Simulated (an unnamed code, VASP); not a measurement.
# Two plane-wave programs on HgS

```
CELL_PARAMETERS angstrom
0.00000 2.80355 2.80355
2.80355 0.00000 2.80355
2.80355 2.80355 0.00000
ATOMIC_POSITIONS crystal
Hg 0.00000 0.00000 0.00000
S 0.50000 0.50000 0.50000
```

Alike in both runs: task single point; functional PBEsol; k mesh 14 × 14 × 14; occupations gaussian, width 0.1 eV; no spin polarisation.

|  | VASP | unnamed code |
| --- | --- | --- |
| version | VASP 6.6.1 | unnamed code |
| potentials or method | VASP PAW PBE potentials, release 64 (Hg, S) | scalar-relativistic, plane waves, PAW |
| plane-wave cutoff (eV) | 520 | 420 |
| valence electrons in the cell | 18 | 26 |

|  | VASP | unnamed code | unnamed code less VASP |
| --- | --- | --- | --- |
| gap on the k mesh at the Fermi level (eV) | none | none | - |
| pressure (GPa) | -5.2 | -5.5 | -0.36 |

A gap of «none» marks a metal or a gap that the smearing closes. The two sets of potentials don't hold the same shells in valence.

Caveats: the PAW data sets were made with another functional, which shifts forces and pressure a little (VASP). The runs have no spin-orbit coupling, so splittings on Hg are missing.

Cost of the runs:

- unnamed code: 7.2 s of wall time on 1 thread (processor not recorded), started by `dft run input.yaml --threads 1 --pin off --max-ram 1331MiB --backend cpu --events-out ev --progress --plain --runs-dir out`.

Each time is that of a single run on a shared host, so it is rough. A run may also have computed things that aren't shown. The unnamed code was a development build.
